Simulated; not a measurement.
# Sb: the effect of functional

The system is Sb.

```
Sb
1.0
     3.39868    0.00000    0.00000
    -1.69934    2.94334    0.00000
     0.00000    0.00000    5.54214
Sb
2
Cartesian
  1.6993 0.9811 4.1566
  0.0000 1.9622 1.3855
```

This isn't the form of Sb at room conditions, which is rhombohedral.

The cell isn't the ideal one: volume scaled by 1.04.

Alike in all runs:

- Program: an electronic-structure code
- Task: single point
- Potentials or basis: all-electron LAPW, scalar-relativistic
- Cutoff: 151 eV (chosen from the basis error)
- Basis error allowed: 0.001 eV/atom
- k mesh: 9 × 9 × 5
- Occupations: fermi-dirac, width 0.05 eV
- Spin: no spin polarisation

```tsv
functional	pressure (GPa)
LDA	?
PBEsol	-3.7
r2SCAN	-1.6
```

**Question.** What does the run with functional LDA give?

**Answer.** Pressure -4.8 GPa.

Runs at the PBE level aren't shown here.

Time and hardware: 3 timed runs behind this (inputs of 2 atoms) took 4.2 to 5.7 s of wall time each, on one thread of Intel Xeon Platinum 8488C (Sapphire Rapids). The hosts were shared, so the times are rough. The program was a development build.
